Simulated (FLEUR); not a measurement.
# EuS under changes of volume

One of the cells (26.424 Å³/atom); the others are scaled copies at fixed shape and fractional positions:

```
CELL_PARAMETERS angstrom
0.00000 2.97850 2.97850
2.97850 0.00000 2.97850
2.97850 2.97850 0.00000
ATOMIC_POSITIONS crystal
Eu 0.00000 0.00000 0.00000
S 0.50000 0.50000 0.50000
```

| Item | Value |
| --- | --- |
| Program | FLEUR MaX-R8.1 (later development tree) |
| Functional | AM05 |
| Potentials or basis | all-electron |
| Basis | FLAPW |
| Kmax | 4.52 1/bohr |
| k mesh | 8 × 8 × 8 |
| Occupations | fermi-dirac, width 0.05 eV |
| Spin | collinear spin, ferromagnetic start |
| Starting moments | [7.0, 0.0] μB |

```csv
volume (Å³/atom),energy over the lowest point (meV/atom),moment (μB per cell)
24.838,0.00,6.96
25.367,?,?
26.424,32.41,6.98
27.481,65.63,6.99
28.009,85.10,6.99
```

**Question.** What does the run at 25.367 Å³/atom give?

**Answer.** Energy over the lowest point 8.25 meV/atom; moment 6.97 μB per cell.

Worked out: A Birch-Murnaghan fit of order 2 (a polynomial in V^(-2/3)) to the other rows has no minimum within the range. It gives 8.11 meV/atom at 25.367 Å³/atom, against the run's 8.25. A straight line through the other rows of the moment, of slope 0.00991 μB per Å³/atom, gives 6.97 μB, against the run's 6.97.

Energies are extrapolated to zero smearing.

Caveats: a cell with one magnetic atom can't hold antiferromagnetic order, which such compounds often take; without U or exact exchange the f levels are misplaced, which can close gaps and shift moments and volumes.

Timing: 5 timed runs behind this (AM05 equation of state; inputs of 2 atoms) took 2.7 to 3.3 min of wall time each (median 2.8 min), on one thread of Arm Neoverse V1. Launch command: `inpgen -f crystal.txt -profile fastHighL; fleur_MPI`. The hosts were shared with other jobs, which can slow a run.
